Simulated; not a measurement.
# Convergence of WO2 with the plane-wave cutoff

Level of theory: DFT PBEsol, scalar-relativistic, plane waves, PAW.

```
W O
1.0
     3.21256    0.00000    0.00000
     0.00000    4.83701    0.00000
    -3.17788    0.00000    4.80445
W O
2 4
Direct
  0.00000 0.50000 0.00000
  0.00000 0.00000 0.50000
  0.70766 0.69774 0.20405
  0.29234 0.19774 0.29595
  0.29234 0.30226 0.79595
  0.70766 0.80226 0.70405
```

```
Γ-centred k-mesh               : 14×8×8
occupation rule                : Gaussian smearing, 0.1 eV
spin treatment                 : unpolarised
valence charge of the PAW sets : W 14, O 6
```

The atoms stay fixed while the plane-wave cutoff is varied. ΔE is the energy extrapolated to zero smearing, less that of the reference run (850 eV). The cell isn't necessarily relaxed at this level. Spin–orbit coupling is left out. Pressure is positive in compression and holds a correction for the finite cutoff (Pulay stress).

Times are rough; the reference took 100 s on 1 thread of Intel(R) Xeon(R) Processor @ 2.70GHz (shared host), peak memory 1.4 GiB.

Task: One run gave ΔE = 19582 meV/atom and P = 31.55 GPa. Which plane-wave cutoff did it use, of 150, 200, 250, 300, 350, 380, 420, 460, 520, 600, 700?

Result: 150 eV. All runs:

| cutoff (eV) | ΔE (meV/atom) | P (GPa) | largest change of a force component (eV/Å) | plane waves at Γ | wall time (s) |
| --- | --- | --- | --- | --- | --- |
| 150 | 19582 | 31.55 | 0.140 | 315 | 12 |
| 200 | 5275 | -28.88 | 0.271 | 487 | 19 |
| 250 | 1388 | -29.90 | 0.032 | 679 | 19 |
| 300 | 330 | -26.01 | 0.011 | 905 | 24 |
| 350 | 65.2 | -25.81 | 0.003 | 1117 | 33 |
| 380 | 22.9 | -25.86 | 0.002 | 1239 | 33 |
| 420 | 5.10 | -25.82 | 0.001 | 1459 | 64 |
| 460 | 1.30 | -25.80 | 0.000 | 1679 | 34 |
| 520 | 0.77 | -25.79 | 0.000 | 1955 | 47 |
| 600 | 0.48 | -25.80 | 0.000 | 2503 | 67 |
| 700 | 0.28 | -25.80 | 0.000 | 3133 | 89 |
| 850 | 0.00 | -25.80 | 0.000 | 4211 | 100 |